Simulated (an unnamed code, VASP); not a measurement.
# Cross-check of SiC (Moissanite 3C) between VASP and the unnamed code, part 2 of 2

Wanted: the spread between two codes on one cell, functional and k mesh. The cell is taken from a series of runs on this material, whose earlier steps may have relaxed, scaled, displaced or heated it; both programs get it as it stands.

VASP 6.6.1 and the unnamed code.

So far: The structure; the unnamed code: zone-centre phonons, LDA; VASP: zone-centre phonons, LDA.

## Step 3: VASP: zone-centre phonons, LDA (continued)

Level of this step: LDA; plane waves and PAW (C, Si) (VASP).

Numbers of over 12 decimals in the logs are rounded to 6 here.

OUTCAR, selected parts (step 3):

```text
ion  position               nearest neighbor table
   1  0.748  0.748  0.752-   2 1.85   2 1.85   2 1.87   2 1.87
   2  0.002  0.002  0.998-   1 1.85   1 1.85   1 1.87   1 1.87

  LATTYP: Found a body centered orthorhombic cell.
 ALAT       =     2.9386689808
 B/A-ratio  =     1.0391051764
 C/A-ratio  =     1.4945945744

 Subroutine GETGRP returns: Found  4 space group operations
 (whereof  4 operations were pure point group operations)

The static configuration has the point symmetry C_2v.

 Found    280 irreducible k-points:

   k-points           NKPTS =    280   k-points in BZ     NKDIM =    280   number of bands    NBANDS=     10

   dimension x,y,z NGX =    24 NGY =   24 NGZ =   24
   dimension x,y,z NGXF=    48 NGYF=   48 NGZF=   48

   ENCUT  =  600.0 eV  44.10 Ry    6.64 a.u.   6.09  6.09  5.87*2*pi/ulx,y,z

   NELECT =       8.0000    total number of electrons

 k-points in reciprocal lattice and weights: Automatic mesh
   0.00000000  0.00000000  0.00000000       0.001
   0.08333333 -0.00000000  0.00000000       0.002
   0.16666667 -0.00000000  0.00000000       0.002
   0.25000000  0.00000000  0.00000000       0.002
   0.33333333  0.00000000  0.00000000       0.002
   0.41666667  0.00000000  0.00000000       0.002
   0.50000000  0.00000000  0.00000000       0.001
   0.08333333  0.08333333  0.00000000       0.001
   0.16666667  0.08333333  0.00000000       0.002
[...]
0.25000000  0.25000000  0.50000000       0.001
  -0.25000000  0.25000000  0.50000000       0.001

 average (electrostatic) potential at core
       1 -48.3291       2 -81.2635

  Total        1.2856537      1.2856537     -0.0097632      1.2987955      0.0000000      0.0000000
  in kB      104.5272867    104.5272867     -0.7937748    105.5957470      0.0000000      0.0000000
  external PRESSURE =      69.4202662 kB  Pullay stress =       0.0000000 kB

  energy-cutoff  :      600.00
  volume of cell :       19.71
      direct lattice vectors                 reciprocal lattice vectors
    -0.040629355  2.118582119  2.196059357    -0.231566017  0.231566017  0.227680549
     2.118582119 -0.040629355  2.196059357     0.231566017 -0.231566017  0.227680549
     2.077952764  2.077952764  0.000000000     0.240621447  0.240621447 -0.227680549

 POSITION                                       TOTAL-FORCE (eV/Angst)
 -----------------------------------------------------------------------------------
      3.11693      3.11693      3.28487         0.000000      0.000000      0.000539
      2.07795      2.07795      0.00922        -0.000000     -0.000000     -0.000539
 -----------------------------------------------------------------------------------
    total drift:                                0.000000      0.000000     -0.000012

 Eigenvectors and eigenvalues of the dynamical matrix
 ----------------------------------------------------

   1 f  =   24.996817 THz   157.059631 2PiTHz  833.804054 cm-1   103.378481 meV
             X         Y         Z           dx          dy          dz
      3.116929  3.116929  3.284867     0.591770    0.591770    0.000000
      2.077953  2.077953  0.009222    -0.387051   -0.387051    0.000000

   2 f  =   24.850298 THz   156.139025 2PiTHz  828.916702 cm-1   102.772527 meV
             X         Y         Z           dx          dy          dz
      3.116929  3.116929  3.284867     0.000000    0.000000    0.836913
      2.077953  2.077953  0.009222     0.000000    0.000000   -0.547335

   3 f  =   24.000385 THz   150.798865 2PiTHz  800.566664 cm-1    99.257571 meV
             X         Y         Z           dx          dy          dz
      3.116929  3.116929  3.284867    -0.591796    0.591796    0.000000
      2.077953  2.077953  0.009222     0.387011   -0.387011    0.000000

   4 f/i=    0.000039 THz     0.000244 2PiTHz    0.001296 cm-1     0.000161 meV
             X         Y         Z           dx          dy          dz
      3.116929  3.116929  3.284867     0.387011   -0.387011    0.000000
      2.077953  2.077953  0.009222     0.591796   -0.591796    0.000000

   5 f/i=    0.000536 THz     0.003370 2PiTHz    0.017891 cm-1     0.002218 meV
             X         Y         Z           dx          dy          dz
      3.116929  3.116929  3.284867     0.000000    0.000000   -0.547335
      2.077953  2.077953  0.009222     0.000000    0.000000   -0.836913

   6 f/i=    0.001663 THz     0.010451 2PiTHz    0.055484 cm-1     0.006879 meV
             X         Y         Z           dx          dy          dz
      3.116929  3.116929  3.284867    -0.387051   -0.387051    0.000000
      2.077953  2.077953  0.009222    -0.591770   -0.591770    0.000000

 ELASTIC MODULI CONTR FROM IONIC RELAXATION (kBar)
 Direction    XX          YY          ZZ          XY          YZ          ZX
 --------------------------------------------------------------------------------
 XX          -5.2421     -5.2421     -8.4568    -44.2610     -0.0000     -0.0000
 YY          -5.2421     -5.2421     -8.4568    -44.2610     -0.0000     -0.0000
 ZZ          -8.4568     -8.4568    -13.6428    -71.4040     -0.0000     -0.0000
 XY         -44.2610    -44.2610    -71.4040   -373.7150     -0.0000     -0.0000
 YZ          -0.0000     -0.0000     -0.0000     -0.0000   -388.0870   -106.0903
 ZX          -0.0000     -0.0000     -0.0000     -0.0000   -106.0903   -381.1993
 --------------------------------------------------------------------------------
```

The gap is read on the k-mesh alone, so it is an upper bound where the band edges lie off the mesh.

## Step 4: Side by side

Known differences besides the potentials themselves: fixed occupations in the unnamed code, narrow Gaussian smearing in VASP; the cutoff is 420 eV in the unnamed code and 600 eV in VASP; VASP's log shows a relativistic correction to its local exchange, the unnamed code's none. Total energies have different zeros and are not compared.

Compared:

| quantity | unnamed code | VASP | difference |
| --- | --- | --- | --- |
| optical mode 1 (cm⁻¹) | 801.2 | 800.6 | +0.08 % |
| optical mode 2 (cm⁻¹) | 829.8 | 828.9 | +0.10 % |
| optical mode 3 (cm⁻¹) | 834.8 | 833.8 | +0.12 % |

Modes are paired by rising frequency, not by their patterns, so a pair may set unlike modes beside each other; they are those without the splitting of longitudinal modes.

## Step 5: Results

```
r.m.s. difference of the optical zone-centre modes, each program's sorted by frequency (zone-centre phonons, LDA) : 0.85 cm⁻¹
```

In words: The r.m.s. difference of the optical zone-centre modes, each program's sorted by frequency is 0.85 cm⁻¹ (zone-centre phonons, LDA). Such differences can come from data sets, numerical settings and the points named under the comparisons, not from the functional's error against experiment.

Run times and hardware (DFPT phonons, LDA, SiC, 2 atoms, k-mesh 12×12×12), on shared hosts:

| program | cutoff | hardware | wall time |
| --- | --- | --- | --- |
| VASP | 600 eV | 2 MPI ranks of Intel Xeon Platinum 8259CL at 2.50GHz (Skylake/Cascade Lake) | not given |
| unnamed code | 420 eV | 4 threads of Arm Neoverse V2 | 7.3 s |

[Lines on the potential files, build, host, timing and source positions are cut from VASP's logs without a mark.]

[Logs are printed without paths, hosts, clocks, repeated set-up lines and the standing remarks that a program may print on its own settings, such as how far it seeks lower states.]

[Hosts, paths, dates, database ids (printed as entryN), source tags and the programs' standing remarks are cut or masked in the printed files.]

[VASP runs that did not converge can be left out without a line of their own.]
